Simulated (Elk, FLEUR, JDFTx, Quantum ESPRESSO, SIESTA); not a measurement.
# One calculation of NaCl, 5 ways

```xyz
2
Lattice="0.0000 2.7941 2.7941 2.7941 0.0000 2.7941 2.7941 2.7941 0.0000" Properties=species:S:1:pos:R:3 pbc="T T T"
Cl    2.7941    2.7941    2.7941
Na    0.0000    0.0000    0.0000
```

The cell is a database's computed one, not the measured one.

Alike in all runs: task equation of state; functional PBEsol; k mesh 8 × 8 × 8; occupations fermi-dirac, width 0.05 eV; no spin polarisation; no spin-orbit coupling.

| program and potentials | plane-wave cutoff (eV) | notes | equilibrium volume (Å³/atom) | bulk modulus (GPa) |
| --- | --- | --- | --- | --- |
| JDFTx, PseudoDojo-SR-PBEsol-0.4.1-standard with smoothed tails | 1197 | - | 22.00 | 25.9 |
| Quantum ESPRESSO, PseudoDojo 0.4.1 SR PBEsol standard | 1197 | - | 22.00 | 25.8 |
| FLEUR, all-electron, FLAPW | - | - | 21.98 | 25.8 |
| SIESTA, files PseudoDojo sr-pbesol-0.4.1-standard, DZP (energy shift 0.003 Ry; two zetas on semicore shells) | - | atomic basis | 22.11 | 26.5 |
| Elk, all-electron APW+lo, large basis | - | - | 21.98 | 25.9 |

The equilibrium volume spans 21.98 (Elk, all-electron APW+lo, large basis) to 22.11 Å³/atom (SIESTA, files PseudoDojo sr-pbesol-0.4.1-standard, DZP (energy shift 0.003 Ry; two zetas on semicore shells)), with all-electron results at 21.98. The bulk modulus spans 25.8 (FLEUR, all-electron, FLAPW) to 26.5 GPa (SIESTA, files PseudoDojo sr-pbesol-0.4.1-standard, DZP (energy shift 0.003 Ry; two zetas on semicore shells)), with all-electron results at 25.8 to 25.9. Rows in atomic bases carry the error of their basis and grid, which can be large.

Differences between rows come from potentials, basis sets and numerical settings, since the functional is the same but for its coding. Runs on potential files found faulty are left out.

Wall times with 2 atoms in the input: PBEsol equation of state in Quantum ESPRESSO, 2.3 min on one thread of Arm Neoverse V2. Time covers all that its run computed. The hosts were shared, so the times are rough. Quantum ESPRESSO was version 7.5.
